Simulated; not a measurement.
## Calculated electric field gradients for H4BrN

The cell is a structure deposited in the COD whose atoms were relaxed with PBE, the cell held.

```
CELL_PARAMETERS angstrom
5.82600 0.00000 0.00000
0.00000 5.82600 0.00000
0.00000 0.00000 4.13600
ATOMIC_POSITIONS crystal
H 0.00000 0.14719 0.14395
H 0.35281 0.50000 0.14395
H 0.00000 0.85281 0.14395
H 0.64719 0.50000 0.14395
H 0.50000 0.35281 0.85605
H 0.85281 0.00000 0.85605
H 0.50000 0.64719 0.85605
H 0.14719 0.00000 0.85605
Br 0.00000 0.50000 0.42508
Br 0.50000 0.00000 0.57492
N 0.00000 0.00000 0.00000
N 0.50000 0.50000 0.00000
```

Sites (sets of like atoms) are named by element and the number of their first atom in this list.

Level of theory: DFT, PBE, plane waves and PAW (field gradients read without the response of the frozen cores, which leaves them typically 4 to 6 % off), scalar-relativistic, 420 eV cutoff, Γ-centred 5×5×7 k-points, Fermi–Dirac smearing 0.02 eV.

Conventions: |V_zz| ≥ |V_yy| ≥ |V_xx|, η = (V_xx − V_yy)/V_zz, C_Q = eQV_zz/h. ν_Q = 3|C_Q|/[2I(2I − 1)].

²H: I = 1, Q = 2.858 mb; ⁸¹Br: I = 3/2, Q = 257.9 mb; ¹⁴N: I = 1, Q = 20.44 mb. Quadrupole moments are those of Pyykkö's year-2017 table.

```csv
site,atoms (order as listed),first shell,C_Q (MHz),η,ν_Q (MHz)
H,"1, 2, 3, 4, 5, 6, …",1 N at 1.04 Å,0.184,0.00,0.276
Br,"9, 10",4 H at 2.36 Å; also 8 N at 3.40–3.76 Å,-22.9,0.00,11.4
N,"11, 12",4 H at 1.04 Å,-0.033,0.00,0.050
```

An axis of threefold or higher order runs through Br and N, so V_zz lies along it and η is zero. At H V_zz points along its bond to N (within 1°).

The lattice is static: at room temperature ammonium may turn and average the couplings of its hydrogen.

A run of the calculation behind this (12 atoms in its input) needed 14 s (wall time) on one thread of Intel Xeon Platinum 8488C (Sapphire Rapids), with a peak memory of 0.47 GiB. Command: `dft run input.yaml --threads 1 --pin off --max-ram 3072MiB --backend cpu --events-out ev --progress --plain --runs-dir out`. The host was shared, so the time is rough. The program was a development build.
